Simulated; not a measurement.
Input and command of a calculation (plane waves; scalar-relativistic PAW potentials unless the input names others):

```yaml
crystal:
  lattice:
    - [3.1199714386, 0.0, 0.0]
    - [-1.5599857193, 2.7019745249, 0.0]
    - [0.0, 0.0, 6.4076586441]
  atoms:
    - { symbol: Mo, position: [0.0, 0.0, 0.0] }
    - { symbol: S, position: [0.3333333333, 0.6666666667, 0.2449665761] }
    - { symbol: S, position: [0.3333333333, 0.6666666667, 0.7550334239] }
basis:
  ecutwfc: 420
kpoints:
  mp_grid: { grid: [12, 12, 4] }
hamiltonian:
  xc: pbe
  dispersion: d3bj
  hubbard: { sites: [{ species: S, l: f, u_eff: 4.0 }] }
scf:
  occupations: { method: gaussian, width: 0.02 }
  max_iter: 60
output:
  forces: true
  eigenvalues: true
  stress: true
```

```bash
dft run input.yaml --threads 1 --pin off --max-ram 2560MiB --backend cpu --events-out ev --progress --plain --runs-dir out
```

Question: What will the program do with this input?

Answer: The program refuses it, because of a U on a shell that isn't there (hamiltonian.hubbard: not typed → {"sites": [{"species": "S", "l": "f", "u_eff": 4.0}]}). Without that key it is accepted.

Abridged log:
```
Error: inconsistent input (hamiltonian.hubbard.sites[].l, hamiltonian.hubbard.sites[].shell): the file of S doesn't list 4f, and it can't be added: PBE doesn't bind the shell 4f of the free atom, whose level lies at +1.13 eV. Type an atom or ion with it (hamiltonian.pseudopotentials.projection_atoms), take another file or name another shell
```